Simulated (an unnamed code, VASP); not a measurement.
# GaAs: VASP beside the unnamed code

Wanted: the spread between two codes on one cell, functional and k mesh. The cell is taken from a series of runs on this material, whose earlier steps may have relaxed, scaled, displaced or heated it; both programs get it as it stands.

Main program and level: unnamed code; plane waves, with VASP 6.6.1 beside it; r2SCAN, spin-orbit coupling.

### 1. Starting point

It takes space group R3m (No. 160, trigonal). The conventional cell has a = 4.046 Å, b = 4.046 Å, c = 9.771 Å, α = 90.00°, β = 90.00°, γ = 120.00°. Ga has 4 As at 2.45 to 2.47 Å nearest. As has 4 Ga at 2.45 to 2.47 Å nearest. Farther neighbours are not listed.

### 2. The unnamed code: single point, r2SCAN, spin-orbit coupling, pair 1

The unnamed code runs on its PAW fully relativistic soft_1 files.

A single point takes one fixed geometry, so differences don't come from the geometry; what else differs is listed under the comparison.

File input.yaml:

```yaml
crystal:
  lattice:
    - [-0.0268621795, 2.8339388418, 2.8339388418]
    - [2.8339388418, -0.0268621795, 2.8339388418]
    - [2.8339388418, 2.8339388418, -0.0268621795]
  atoms:
    - { symbol: Ga, position: [0.0005904137, 0.0005904137, 0.0005904137] }
    - { symbol: As, position: [0.7494095863, 0.7494095863, 0.7494095863] }
kpoints:
  mp_grid: { grid: [6, 6, 6] }
hamiltonian:
  xc: r2scan
  pseudopotentials: { kind: paw_fr, paw: { folder: soft_1 } }
scf:
  occupations: { method: gaussian, width: 0.01 }
  n_extra_bands: 16
output:
  eigenvalues: true
  eigenstates:
    kpoints:
      - [0.0, 0.0, 0.0]
      - [-3.4202e-05, 0.003608283, 0.003608283]
      - [0.003608283, -3.4202e-05, 0.003608283]
      - [0.003608283, 0.003608283, -3.4202e-05]
      - [0.002527257, 0.002527257, 0.005102883]
      - [-0.002575626, 0.002575626, 0.0]
      - [0.002527257, 0.005102883, 0.002527257]
      - [-0.002575626, 0.0, 0.002575626]
      - [0.005102883, 0.002527257, 0.002527257]
      - [0.0, -0.002575626, 0.002575626]
      - [0.00414674, 0.00414674, 0.00414674]
      - [-1.9747e-05, -1.9747e-05, 0.004186233]
      - [-1.9747e-05, 0.004186233, -1.9747e-05]
      - [0.004186233, -1.9747e-05, -1.9747e-05]
      - [3.4202e-05, -0.003608283, -0.003608283]
      - [-0.003608283, 3.4202e-05, -0.003608283]
      - [-0.003608283, -0.003608283, 3.4202e-05]
      - [-0.002527257, -0.002527257, -0.005102883]
      - [0.002575626, -0.002575626, 0.0]
      - [-0.002527257, -0.005102883, -0.002527257]
      - [0.002575626, 0.0, -0.002575626]
      - [-0.005102883, -0.002527257, -0.002527257]
      - [0.0, 0.002575626, -0.002575626]
      - [-0.00414674, -0.00414674, -0.00414674]
      - [1.9747e-05, 1.9747e-05, -0.004186233]
      - [1.9747e-05, -0.004186233, 1.9747e-05]
      - [-0.004186233, 1.9747e-05, 1.9747e-05]
      - [-0.000128257, 0.013531061, 0.013531061]
      - [0.013531061, -0.000128257, 0.013531061]
      - [0.013531061, 0.013531061, -0.000128257]
      - [0.009477213, 0.009477213, 0.01913581]
      - [-0.009658597, 0.009658597, 0.0]
      - [0.009477213, 0.01913581, 0.009477213]
      - [-0.009658597, 0.0, 0.009658597]
      - [0.01913581, 0.009477213, 0.009477213]
      - [0.0, -0.009658597, 0.009658597]
      - [0.015550274, 0.015550274, 0.015550274]
      - [-7.4049e-05, -7.4049e-05, 0.015698373]
      - [-7.4049e-05, 0.015698373, -7.4049e-05]
      - [0.015698373, -7.4049e-05, -7.4049e-05]
      - [0.000128257, -0.013531061, -0.013531061]
      - [-0.013531061, 0.000128257, -0.013531061]
      - [-0.013531061, -0.013531061, 0.000128257]
      - [-0.009477213, -0.009477213, -0.01913581]
      - [0.009658597, -0.009658597, 0.0]
      - [-0.009477213, -0.01913581, -0.009477213]
      - [0.009658597, 0.0, -0.009658597]
      - [-0.01913581, -0.009477213, -0.009477213]
      - [0.0, 0.009658597, -0.009658597]
      - [-0.015550274, -0.015550274, -0.015550274]
      - [7.4049e-05, 7.4049e-05, -0.015698373]
      - [7.4049e-05, -0.015698373, 7.4049e-05]
      - [-0.015698373, 7.4049e-05, 7.4049e-05]
      - [0.0, 0.5, 0.0]
      - [-3.4202e-05, 0.503608283, 0.003608283]
      - [0.003608283, 0.499965798, 0.003608283]
      - [0.003608283, 0.503608283, -3.4202e-05]
      - [0.002527257, 0.502527257, 0.005102883]
      - [-0.002575626, 0.502575626, 0.0]
      - [0.002527257, 0.505102883, 0.002527257]
      - [-0.002575626, 0.5, 0.002575626]
      - [0.005102883, 0.502527257, 0.002527257]
      - [0.0, 0.497424374, 0.002575626]
      - [0.00414674, 0.50414674, 0.00414674]
      - [-1.9747e-05, 0.499980253, 0.004186233]
      - [-1.9747e-05, 0.504186233, -1.9747e-05]
      - [0.004186233, 0.499980253, -1.9747e-05]
      - [3.4202e-05, 0.496391717, -0.003608283]
      - [-0.003608283, 0.500034202, -0.003608283]
      - [-0.003608283, 0.496391717, 3.4202e-05]
      - [-0.002527257, 0.497472743, -0.005102883]
      - [0.002575626, 0.497424374, 0.0]
      - [-0.002527257, 0.494897117, -0.002527257]
      - [0.002575626, 0.5, -0.002575626]
      - [-0.005102883, 0.497472743, -0.002527257]
      - [0.0, 0.502575626, -0.002575626]
      - [-0.00414674, 0.49585326, -0.00414674]
      - [1.9747e-05, 0.500019747, -0.004186233]
      - [1.9747e-05, 0.495813767, 1.9747e-05]
      - [-0.004186233, 0.500019747, 1.9747e-05]
      - [-0.000128257, 0.513531061, 0.013531061]
      - [0.013531061, 0.499871743, 0.013531061]
      - [0.013531061, 0.513531061, -0.000128257]
      - [0.009477213, 0.509477213, 0.01913581]
      - [-0.009658597, 0.509658597, 0.0]
      - [0.009477213, 0.51913581, 0.009477213]
      - [-0.009658597, 0.5, 0.009658597]
      - [0.01913581, 0.509477213, 0.009477213]
      - [0.0, 0.490341403, 0.009658597]
      - [0.015550274, 0.515550274, 0.015550274]
      - [-7.4049e-05, 0.499925951, 0.015698373]
      - [-7.4049e-05, 0.515698373, -7.4049e-05]
      - [0.015698373, 0.499925951, -7.4049e-05]
      - [0.000128257, 0.486468939, -0.013531061]
      - [-0.013531061, 0.500128257, -0.013531061]
      - [-0.013531061, 0.486468939, 0.000128257]
      - [-0.009477213, 0.490522787, -0.01913581]
      - [0.009658597, 0.490341403, 0.0]
      - [-0.009477213, 0.48086419, -0.009477213]
      - [0.009658597, 0.5, -0.009658597]
      - [-0.01913581, 0.490522787, -0.009477213]
      - [0.0, 0.509658597, -0.009658597]
      - [-0.015550274, 0.484449726, -0.015550274]
      - [7.4049e-05, 0.500074049, -0.015698373]
      - [7.4049e-05, 0.484301627, 7.4049e-05]
      - [-0.015698373, 0.500074049, 7.4049e-05]
      - [0.5, 0.5, 0.5]
      - [0.499965798, 0.503608283, 0.503608283]
      - [0.503608283, 0.499965798, 0.503608283]
      - [0.503608283, 0.503608283, 0.499965798]
      - [0.502527257, 0.502527257, 0.505102883]
      - [0.497424374, 0.502575626, 0.5]
      - [0.502527257, 0.505102883, 0.502527257]
      - [0.497424374, 0.5, 0.502575626]
      - [0.505102883, 0.502527257, 0.502527257]
      - [0.5, 0.497424374, 0.502575626]
      - [0.50414674, 0.50414674, 0.50414674]
      - [0.499980253, 0.499980253, 0.504186233]
      - [0.499980253, 0.504186233, 0.499980253]
      - [0.504186233, 0.499980253, 0.499980253]
      - [0.500034202, 0.496391717, 0.496391717]
      - [0.496391717, 0.500034202, 0.496391717]
      - [0.496391717, 0.496391717, 0.500034202]
      - [0.497472743, 0.497472743, 0.494897117]
      - [0.502575626, 0.497424374, 0.5]
      - [0.497472743, 0.494897117, 0.497472743]
      - [0.502575626, 0.5, 0.497424374]
      - [0.494897117, 0.497472743, 0.497472743]
      - [0.5, 0.502575626, 0.497424374]
      - [0.49585326, 0.49585326, 0.49585326]
      - [0.500019747, 0.500019747, 0.495813767]
      - [0.500019747, 0.495813767, 0.500019747]
      - [0.495813767, 0.500019747, 0.500019747]
      - [0.499871743, 0.513531061, 0.513531061]
      - [0.513531061, 0.499871743, 0.513531061]
      - [0.513531061, 0.513531061, 0.499871743]
      - [0.509477213, 0.509477213, 0.51913581]
      - [0.490341403, 0.509658597, 0.5]
      - [0.509477213, 0.51913581, 0.509477213]
      - [0.490341403, 0.5, 0.509658597]
      - [0.51913581, 0.509477213, 0.509477213]
      - [0.5, 0.490341403, 0.509658597]
      - [0.515550274, 0.515550274, 0.515550274]
      - [0.499925951, 0.499925951, 0.515698373]
      - [0.499925951, 0.515698373, 0.499925951]
      - [0.515698373, 0.499925951, 0.499925951]
      - [0.500128257, 0.486468939, 0.486468939]
      - [0.486468939, 0.500128257, 0.486468939]
      - [0.486468939, 0.486468939, 0.500128257]
      - [0.490522787, 0.490522787, 0.48086419]
      - [0.509658597, 0.490341403, 0.5]
      - [0.490522787, 0.48086419, 0.490522787]
      - [0.509658597, 0.5, 0.490341403]
      - [0.48086419, 0.490522787, 0.490522787]
      - [0.5, 0.509658597, 0.490341403]
      - [0.484449726, 0.484449726, 0.484449726]
      - [0.500074049, 0.500074049, 0.484301627]
      - [0.500074049, 0.484301627, 0.500074049]
      - [0.484301627, 0.500074049, 0.500074049]
      - [0.0, 0.0, 0.0]
      - [-3.4202e-05, 0.003608283, 0.003608283]
      - [0.003608283, -3.4202e-05, 0.003608283]
      - [0.003608283, 0.003608283, -3.4202e-05]
      - [0.002527257, 0.002527257, 0.005102883]
      - [-0.002575626, 0.002575626, 0.0]
      - [0.002527257, 0.005102883, 0.002527257]
      - [-0.002575626, 0.0, 0.002575626]
      - [0.005102883, 0.002527257, 0.002527257]
      - [0.0, -0.002575626, 0.002575626]
      - [0.00414674, 0.00414674, 0.00414674]
      - [-1.9747e-05, -1.9747e-05, 0.004186233]
      - [-1.9747e-05, 0.004186233, -1.9747e-05]
      - [0.004186233, -1.9747e-05, -1.9747e-05]
      - [3.4202e-05, -0.003608283, -0.003608283]
      - [-0.003608283, 3.4202e-05, -0.003608283]
      - [-0.003608283, -0.003608283, 3.4202e-05]
      - [-0.002527257, -0.002527257, -0.005102883]
      - [0.002575626, -0.002575626, 0.0]
      - [-0.002527257, -0.005102883, -0.002527257]
      - [0.002575626, 0.0, -0.002575626]
      - [-0.005102883, -0.002527257, -0.002527257]
      - [0.0, 0.002575626, -0.002575626]
      - [-0.00414674, -0.00414674, -0.00414674]
      - [1.9747e-05, 1.9747e-05, -0.004186233]
      - [1.9747e-05, -0.004186233, 1.9747e-05]
      - [-0.004186233, 1.9747e-05, 1.9747e-05]
      - [-0.000128257, 0.013531061, 0.013531061]
      - [0.013531061, -0.000128257, 0.013531061]
      - [0.013531061, 0.013531061, -0.000128257]
      - [0.009477213, 0.009477213, 0.01913581]
      - [-0.009658597, 0.009658597, 0.0]
      - [0.009477213, 0.01913581, 0.009477213]
      - [-0.009658597, 0.0, 0.009658597]
      - [0.01913581, 0.009477213, 0.009477213]
      - [0.0, -0.009658597, 0.009658597]
      - [0.015550274, 0.015550274, 0.015550274]
      - [-7.4049e-05, -7.4049e-05, 0.015698373]
      - [-7.4049e-05, 0.015698373, -7.4049e-05]
      - [0.015698373, -7.4049e-05, -7.4049e-05]
      - [0.000128257, -0.013531061, -0.013531061]
      - [-0.013531061, 0.000128257, -0.013531061]
      - [-0.013531061, -0.013531061, 0.000128257]
      - [-0.009477213, -0.009477213, -0.01913581]
      - [0.009658597, -0.009658597, 0.0]
      - [-0.009477213, -0.01913581, -0.009477213]
      - [0.009658597, 0.0, -0.009658597]
      - [-0.01913581, -0.009477213, -0.009477213]
      - [0.0, 0.009658597, -0.009658597]
      - [-0.015550274, -0.015550274, -0.015550274]
      - [7.4049e-05, 7.4049e-05, -0.015698373]
      - [7.4049e-05, -0.015698373, 7.4049e-05]
      - [-0.015698373, 7.4049e-05, 7.4049e-05]
magnetization:
  noncollinear: true
  spin_orbit: true
checkpoint:
  read: start.run
  write: ck
  compress: false
  write_wavefunctions: false
  write_every: 100000
```

Run with:

```bash
$ dft run input.yaml --threads 4 --pin off --max-ram 9216MiB --backend cpu --events-out ev --progress --plain --runs-dir out
```

Numbers of over 12 decimals in the logs are rounded to 6 here.

Output:

```text
scf.n_extra_bands = 16 over 28 filled bands (N_el = 28.0): the run solves 44 bands
Engine: dft, x86_64-unknown-linux-gnu
Pseudopotentials: kind: paw_fr
Pseudopotential: Ga, paw, valence charge 13, recommended cutoff 500 eV (meta_gga), soft_1/Ga.paw
Pseudopotential: As, paw, valence charge 15, recommended cutoff 500 eV (meta_gga), soft_1/As.paw
Functional definition: r2SCAN
  parameter k0 = 0.174
  parameter k1 = 0.065
  parameter a1 = 4.9479
  exchange = r2scan_x(k0 = k0, k1 = k1, a1 = a1)
  correlation = r2scan_c
non-collinear run that drives no moment, with spin-orbit: no starting moment large enough to seed its density (crystal.atoms[].spin), no starting occupations that ask for one, no magnetisation constraint and no magnetic field, so the semilocal B_xc is pinned to zero
Crystal: 2 atoms, lattice volume = 46.167 Å³
Basis set: ecut = 500 eV, 1205 PW (Γ), exchange–correlation on 120×120×120 points (64 copies of the dense FFT grid, shifted against one another)
Bands: 44, of which v1, the nominal top of the filled ones, is band 28 counted from 1 (27 counted from 0)
Symmetry: 6 space group operations + 6 with time reversal
Magnetic group: BNS 160.66 (UNI 1296), of the structure as read, at distance tolerance 3.6e-5 Å
k-points: 32 of 216 (time reversal used)
Projection manifold: j_resolved (fully-relativistic pseudo-atomic orbitals)
Non-local potential: Ga, projectors of the file, resolved by j, l = 0: 2, l = 1: 4, l = 2: 6, l = 3: 2
Non-local potential: As, projectors of the file, resolved by j, l = 0: 2, l = 1: 4, l = 2: 6, l = 3: 2
PAW form: soft (Blöchl's): semilocal exchange-correlation on the pseudo side does not see the compensation charge
PAW frozen core: Ga, regenerated for the run's functional (the file was generated under x = pbe(κ = 0.804, μ = 0.219515), c = pbe(β = 0.066725))
PAW frozen core: As, regenerated for the run's functional (the file was generated under x = pbe(κ = 0.804, μ = 0.219515), c = pbe(β = 0.066725))
PAW one-centre angular grid: Ga, 590 points (default); XC on 224 Gauss nodes
PAW one-centre angular grid: As, 590 points (default); XC on 315 of its mesh's 2695 points in the sphere
Initial density: read from a saved state, or passed on in memory by an earlier SCF of this step, an earlier step, the calling program or the single point that the run made first
Initial wavefunctions: pseudopotential atomic-orbital guess
Functional: x = r2scan, c = r2scan; τ floored in thin density (d = 2e-4 eV/Å³)
iter 1 solved again at ethr=6.56e-7 eV; its pass at ethr=3.10e-3 eV (dr2=1.84e-4 eV) is discarded
SCF iter   1: F=—  HF=-8650.270821 eV  |F-HF|=—  |Δ(HF+E_count)|=         —  Δρ=1.60e-6  dr2=6.41e-10  dr2_τ=3.93e-12  dr2_m=0.00e0 (ungated)  ethr=6.56e-7  |M|=0.00e0 ∫|m|=0.00e0 μB  |m|>n=0.0e0 m-floor=0.0e0 τ_xc=0.0e0  β_m=0.30  ⟨swp⟩=5.2  Hψ=10632  notcnv=0  defer=4
eigensolver tolerance schedule: the retry pair's looser diagonalisation over-reported the residual by 286531.61 of it (diagonalisation noise at an unbounded share of the residual, at the tolerance the schedule requests for it); recorded, not acted on — ethr = c·dr2/N_el stays at c = 1.0e-1
preconditioner: auto → none  [insulator: Δε(μ)=0.698 eV  Ē_g=19.468 eV  σ=0.010 eV  W_gap=1.00  n_scr=14 (ndim 8)  ℏωp=23.2 eV  f_vac=0.092  D(μ)=0.00/eV (n_scr^D=0)  ε∞_Penn≈2.4]
SCF iter   2: F=—  HF=-8650.270821 eV  |F-HF|=—  |Δ(HF+E_count)|=   4.23e-7  Δρ=5.77e-7  dr2=1.20e-10  dr2_τ=2.43e-12  dr2_m=0.00e0 (ungated)  ethr=2.29e-12  |M|=0.00e0 ∫|m|=0.00e0 μB  |m|>n=0.0e0 m-floor=0.0e0 τ_xc=0.0e0  β_m=0.25  ⟨swp⟩=6.3  Hψ=6087  notcnv=0
SCF iter   3: F=-8650.270821 eV  HF=-8650.270821 eV  |F-HF|=4.73e-11  |Δ(HF+E_count)|=  3.09e-11  Δρ=4.05e-7  dr2=5.29e-11  dr2_τ=3.11e-13  dr2_m=0.00e0 (ungated)  ethr=1.00e-12  |M|=0.00e0 ∫|m|=0.00e0 μB  |m|>n=0.0e0 m-floor=0.0e0 τ_xc=0.0e0  ⟨swp⟩=1.5  Hψ=3100  notcnv=0
SCF 1 converged in 3 iterations: F = -8650.270821 eV  dr2 = 5.29e-11
  greatest PAW one-centre occupation: 0.999 electrons in one spin orbital (limit 2), on the As atom at site 1 (counted from 0), in its partial waves of l = 2
NSCF: frozen V_eff on 212 k-points
SCF converged after 3 iterations
Magnetization: |M| = 0.0000 μB,  M = (+0.0000, +0.0000, +0.0000) μB
Absolute magnetization: 0.0000 μB (∫|m|)
  site 0: m = (+0.0000, +0.0000, +0.0000) μB, |m| = 0.0000 μB  (R = 1.01 Å)
  site 1: m = (+0.0000, +0.0000, +0.0000) μB, |m| = 0.0000 μB  (R = 1.01 Å)
Free energy (F): -8650.270821 eV
Harris-Foulkes:  -8650.270821 eV  (|F-HF|=4.73e-11)
Internal energy: -8650.270821 eV  (E = F + TS)
E sigma→0 (E₀):  -8650.270821 eV
Fermi energy:    7.889580 eV
--- Per-component energies (eV) ---
  E_band       = -345.103341
  E_kinetic    = 208.425069
  E_local      = -3692.778419  (includes V_loc(G=0)·N_el)
  E_nonlocal   = -483.631148
  E_hartree    = 2148.833408
  E_xc         = -123.298381
  E_vxc        = -135.563324  (∫ρ·V_xc dr)
  E_paw        = -4026.389987  (= ΣΔE_a)
  E_vpaw       = -546.333354  (= ΣTr[D̂ρ^β])
  E_aug_tail   = 0.000055  (compensation charges beyond the density's cutoff)
  E_vtau       = 7.111117  (kinetic-family band-sum trace: ∫τ·v_τ [+ j·A + Jᵃ·Aᵃ] dr)
  E_ewald      = -2679.352237
  E_core_change = -2.079182  (= ΣΔE_core)
  E_smearing   = -0.000000  (= −TS)
  E_closure    = 0.000000  (closes the sum)
  Σ components = -8650.270821   (vs F -8650.270821, Δ=0.00e0)
--- Band table (eV; the first three rows and the last of 32) ---
  k-point 0: bands = [... 24 lower, 7.4684, 7.4684, 7.5408, 7.5408, 8.2384, 8.2384, 11.2978, 11.2978, ... 12 higher]
  k-point 1: bands = [... 24 lower, 6.9190, 6.9227, 7.1410, 7.1431, 9.3493, 9.3518, 11.9161, 11.9191, ... 12 higher]
  k-point 2: bands = [... 24 lower, 6.3778, 6.3791, 6.5872, 6.5895, 8.9640, 8.9651, 12.3902, 12.3903, ... 12 higher]
  k-point 31: bands = [... 24 lower, 6.0751, 6.0751, 6.2732, 6.2732, 8.5658, 8.5658, 12.2761, 12.2761, ... 12 higher]
```

The job ended after 86 s (4 threads of Intel Xeon at 2.50GHz (Skylake/Cascade Lake), shared host; peak memory 0.95 GiB).

(Part 1 of 3 ends here.)

[Lines on the potential files, build, host, timing and source positions are cut from VASP's logs without a mark.]

[Logs are printed without paths, hosts, clocks, repeated set-up lines and the standing remarks that a program may print on its own settings, such as how far it seeks lower states.]

[Hosts, paths, dates, database ids (printed as entryN), source tags and the programs' standing remarks are cut or masked in the printed files.]

[VASP runs that did not converge can be left out without a line of their own.]
